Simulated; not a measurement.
**Li₂CO₃, one structure, two calculations**

Cell: a structure deposited in the COD, its atoms then relaxed with PBE in this cell.

```cif
data_Li2CO3
_symmetry_space_group_name_H-M 'C2/c'
_symmetry_Int_Tables_number 15
_cell_length_a 8.3593
_cell_length_b 4.9725
_cell_length_c 6.1975
_cell_angle_alpha 90.000
_cell_angle_beta 114.830
_cell_angle_gamma 90.000
loop_
_atom_site_label
_atom_site_type_symbol
_atom_site_symmetry_multiplicity
_atom_site_Wyckoff_symbol
_atom_site_fract_x
_atom_site_fract_y
_atom_site_fract_z
Li Li 8 f 0.6976 0.9472 0.8358
C C 4 e 0.5000 0.5670 0.2500
O7 O 4 e 0.5000 0.8244 0.2500
O9 O 8 f 0.1475 0.9358 0.3127
```

One atom of each set is listed; the run and its k-mesh use a cell of 12 atoms with edges of 4.86, 4.86, 6.20 Å.

First run. All values are calculated (DFT, PBE, plane waves and PAW, scalar-relativistic, 420 eV cutoff, Γ-centred 5×5×4 k-points, Fermi–Dirac smearing 0.02 eV), not measured.

```csv
site,V_zz (10²¹ V/m²),η
Li,0.081,0.83
C,2.64,0.14
O7,-11.94,0.97
O9,12.51,0.88
```

Second run. The same atoms and settings, except that the functional is r2SCAN and the cutoff is 500 eV.

(1) What does the second run give?

Answers

(1) 

```tsv
site	V_zz	η	change of V_zz
Li	0.077	0.85	0.00
C	3.13	0.13	+0.49
O7	-12.42	0.97	-0.48
O9	12.94	0.88	+0.43
```

The largest change of V_zz is on C, from 2.64 to 3.13. In per cent, |V_zz| changes by +19 on C, +3 to +4 on O (all sites that start above 0.5).

With these PAW files V_zz is typically within 2 to 3 % of all-electron values, but misses above 10 % occur on Li.
For the second run: The largest force is 0.5 eV/Å, so the atoms aren't at the calculated equilibrium and relaxing them would move these values.

Of two timed runs behind this (inputs of 12 atoms), the shorter needed 22 s of wall time and the longer 35 s, on one thread of Intel Xeon Platinum 8375C (Ice Lake). Launch command: `dft run input.yaml --threads 1 --pin off --max-ram 2560MiB --backend cpu --events-out ev --progress --plain --runs-dir out`. The hosts were shared, and the program was a development build.
